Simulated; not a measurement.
Crystal: TiAs.

```
As Ti
1.0
     3.68019    0.00000    0.00000
    -1.84009    3.18714    0.00000
     0.00000    0.00000    6.02367
As Ti
2 2
Cartesian
  0.0000 2.1248 1.5059
  1.8401 1.0624 4.5178
  0.0000 0.0000 0.0000
  0.0000 0.0000 3.0118
```

The cell is a database's computed one.

Base run:

```yaml
Program: an electronic-structure code
Functional: PBEsol
Potentials_or_basis: all-electron LAPW, scalar-relativistic
Cutoff: 244 eV (chosen from the basis error)
Basis_error_allowed: 0.002 eV/atom
k_mesh: 8 × 8 × 5
Occupations: fermi-dirac, width 0.05 eV
Spin: no spin polarisation
```

Its results: pressure -3.5 GPa.

Problem. The run is repeated on the same cell with these changes: potentials or basis from all-electron LAPW, scalar-relativistic to all-electron LAPW, non-relativistic. What comes out?

Solution. Pressure -2.7 GPa.

Caveats: relativity is left out, which matters for the heavier elements (some runs).

Of two timed runs behind this (PBEsol band structure; inputs of 4 atoms), the shorter took 42 s of wall time and the longer 43 s, on 2 threads of Intel Xeon at 2.5 GHz (Skylake/Cascade Lake). The hosts were shared, and the program was a development build.
